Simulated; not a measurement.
**Ti2AlC: computed properties**

Theory: DFT PBE, scalar-relativistic, plane waves, PAW.

Plane waves to 420 eV, a k mesh through Γ of 12×12×4 on the computed 8-atom cell and Gaussian smearing (0.10 eV); no spin polarisation.

The structure is relaxed at this level of theory with its symmetry kept. Whether it is the stable form of this composition wasn't checked.

```cif
data_structure
_symmetry_space_group_name_H-M 'P 1'
_symmetry_Int_Tables_number 1
_cell_length_a 3.0663
_cell_length_b 3.0663
_cell_length_c 13.7440
_cell_angle_alpha 90.000
_cell_angle_beta 90.000
_cell_angle_gamma 120.000
_cell_volume 111.91
loop_
_atom_site_label
_atom_site_type_symbol
_atom_site_fract_x
_atom_site_fract_y
_atom_site_fract_z
_atom_site_occupancy
Ti1 Ti 0.33333 0.66667 0.08325 1
Ti2 Ti 0.66667 0.33333 0.58325 1
Ti3 Ti 0.66667 0.33333 0.91675 1
Ti4 Ti 0.33333 0.66667 0.41675 1
Al1 Al 0.33333 0.66667 0.75000 1
Al2 Al 0.66667 0.33333 0.25000 1
C1 C 0.00000 0.00000 0.00000 1
C2 C 0.00000 0.00000 0.50000 1
```

Q: Formation energy from the elements' standard states (uncorrected)?

A: -0.714 eV/atom.

Q: Density of states at the Fermi level?

A: 2.61 states/eV per cell.

Q: Löwdin character within 0.5 eV of the Fermi level?

A: Ti 3d 82 %, Al 3p 10 %.

Q: Bader charges (e)?

A: Ti (4 in the cell) 1.35, Al (2 in the cell) -0.72, C (2 in the cell) -1.97.

Time and hardware: 4 timed runs behind this took 1.9 to 67 s of wall time each, on 1 to 4 threads of Arm Neoverse V1 (where recorded). Among them: PBE single point, 67 s on 2 threads. Launch command of the longest: `dft run input.yaml --threads 2 --pin off --max-ram 5120MiB --backend cpu --events-out ev --progress --plain --runs-dir out`. Some hosts were shared, and the program was a development build.
